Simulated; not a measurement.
**Structures of NaNiO₂: which is lowest?**

Plane-wave DFT with scalar-relativistic PAW potentials, cutoff 420 eV, Γ-centred meshes chosen by cell and gap, Gaussian smearing with energies taken to zero width. Every cell was relaxed (cell and atoms) in a run of its own, within the symmetry of its start. U_eff on d shells: Ni 6.2 eV. Functional: PBE+U.

Relaxed structures (starts from databases or built by putting these elements on another compound's sites):
A. C2/m, 4 atoms in the computed cell, a = 5.438 Å, b = 2.920 Å, c = 5.667 Å, β = 111.0°; sites (symmetry × multiplicity) Na 2/m × 2, Ni 2/m × 2, O m × 4; start: database
B. R-3m, 4 atoms in the computed cell, a = 3.027 Å, c = 15.960 Å; sites (symmetry × multiplicity) Na -3m × 3, Ni -3m × 3, O 3m × 6; start: database

**Question.** Rank them by energy. Could pressure change the order?

**Answer.**
```tsv
structure	group	E − E(lowest) (meV/atom)	V (Å³/atom)	gap on mesh (eV)
A	C2/m	0.0	10.50	0.00
B	R-3m	7.3	10.56	0.00
```

A is lowest, 7 meV/atom under B. The lowest is also the densest of these, so pressure wouldn't bring one of the others in at first order. Other structures may lie lower than all of these, and vibrations aren't counted.

The state reached may not be the lowest one. The cell holds one magnetic atom, so it can only be ferromagnetic; an antiferromagnetic order may lie lower. Magnetic cells started from one order each; another order can shift an energy by tens of meV per atom.

Cost: of two timed runs behind this (PBE+U cell relaxation; inputs of 4 atoms), the shorter took 6.6 min of wall time and the longer 14 min, on one thread of Arm Neoverse V1 or Arm Neoverse V2. Launch command: `dft run input.yaml --threads 1 --pin off --max-ram 2560MiB --backend cpu --events-out ev --progress --plain --runs-dir out`. The hosts were shared, and the program was a development build.
